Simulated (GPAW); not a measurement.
A run of GPAW 26.7.0 is set up as follows.

Contents of run.py:

```python
from ase import Atoms
from ase.filters import FrechetCellFilter
from ase.io import write
from ase.optimize import BFGS
from gpaw import GPAW, PW

atoms = Atoms(['Rh', 'Al'],
              cell=[[2.97732247, 0.0, 0.0],
                    [0.0, 2.97732247, 0.0],
                    [0.0, 0.0, 2.97732247]],
              scaled_positions=[[0.5, 0.5, 0.5],
                                [0.0, 0.0, 0.0]],
              pbc=True)

calc = GPAW(mode=PW(600),
            xc='LDA',
            kpts={'size': (9, 9, 9), 'gamma': True},
            occupations={'name': 'fermi-dirac', 'width': 0.05},
            setups={'Rh': ':d,1.0'},
            nbands=19,
            convergence={'density': 1e-05, 'energy': 1e-05},
            maxiter=150,
            txt='gpaw.txt')
atoms.calc = calc
opt = BFGS(FrechetCellFilter(atoms), trajectory='relax.traj', logfile='-')
done = opt.run(fmax=0.02, steps=60)
calc.write('gs.gpw')
write('result.traj', atoms)
print('Converged:', done)
print('Cell:', atoms.cell.cellpar().round(4))
print('Volume:', round(atoms.get_volume(), 4))
print(atoms.get_scaled_positions().round(5))
```

Potentials or basis: the program's PAW data sets (release 1.2.1) made for this functional, pw.

Command:

```sh
$ OMP_NUM_THREADS=1 python run.py
```

(1) Predict the relaxed volume.

(2) Estimate the relaxed cell.

(3) Predict the space group after relaxing (to 0.05 Å).

(4) Estimate the band gap on the k mesh.

Results:

(1) 12.84 Å³/atom.

(2) a = 2.950 Å, b = 2.950 Å, c = 2.950 Å, α = 90.00°, β = 90.00°, γ = 90.00°.

(3) Pm-3m (No. 221).

(4) none (metal or under the smearing width).

Caveat: the real-space grid changes only in steps as the cell moves; U without spin polarisation on a metal has little footing; the U is typed as a test and isn't derived for this compound.

Cost: the LDA+U cell relaxation behind this (2 atoms in its input) took 27 s (wall time) on one thread of Arm Neoverse V2. The host was shared with other jobs.
